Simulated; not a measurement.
Crystal: SiTe2.

```
Te Si
1.0
     3.80047    0.00000    0.00000
    -1.90024    3.29130    0.00000
     0.00000    0.00000    7.07909
Te Si
2 1
Direct
  0.66667 0.33333 0.22659
  0.33333 0.66667 0.77341
  0.00000 0.00000 0.00000
```

The cell comes from a database or a generator and needn't be the stable form of this composition.

- Program: an electronic-structure code
- Task: single point
- Functional: PBEsol
- Potentials or basis: all-electron LAPW, scalar-relativistic
- Cutoff: 202 eV (chosen from the basis error)
- Basis error allowed: 0.001 eV/atom
- k mesh: 8 × 8 × 4
- Occupations: fermi-dirac, width 0.05 eV
- Spin: no spin polarisation

On this cell: pressure -1.5 GPa; largest force 0.080 eV/Å; band gap on the k mesh none (metal or under the smearing width).

The same run follows on a disturbed copy (atoms moved at random, drawn with an rms of 0.05 Å):

```
CELL_PARAMETERS angstrom
3.80047 0.00000 0.00000
-1.90024 3.29130 0.00000
0.00000 0.00000 7.07909
ATOMIC_POSITIONS crystal
Te 0.68567 0.34460 0.22954
Te 0.31737 0.66014 0.77235
Si 0.00317 0.00467 0.99955
```

Task: What changes?

Result: The energy (extrapolated to zero smearing) moves by +3.7 meV/atom; pressure -1.9 GPa; largest force 0.198 eV/Å; band gap on the k mesh none (metal or under the smearing width).

Forces in eV/Å, atoms in the order of the input:
```
Te  -0.151 -0.076 -0.092
Te   0.163  0.112  0.004
Si  -0.012 -0.036  0.087
```

Stress tensor (GPa, compression positive):
```
-2.58 -0.38 -0.86
-0.38 -2.14 -0.51
-0.86 -0.51 -0.91
```

Caveats: this functional lacks dispersion, which binds the layers, so the pressure and a relaxed spacing across them are unreliable (some runs).

Cost: of two timed runs behind this (PBEsol single point; inputs of 3 atoms), the shorter needed 7.7 s of wall time and the longer 47 s, on 2 threads of Arm Neoverse V2. Launch command: `dft run input.yaml --threads 2 --pin off --max-ram 8192MiB --backend cpu --events-out ev --progress --plain --runs-dir out`. The hosts were shared, so the times are rough. The program was a development build.
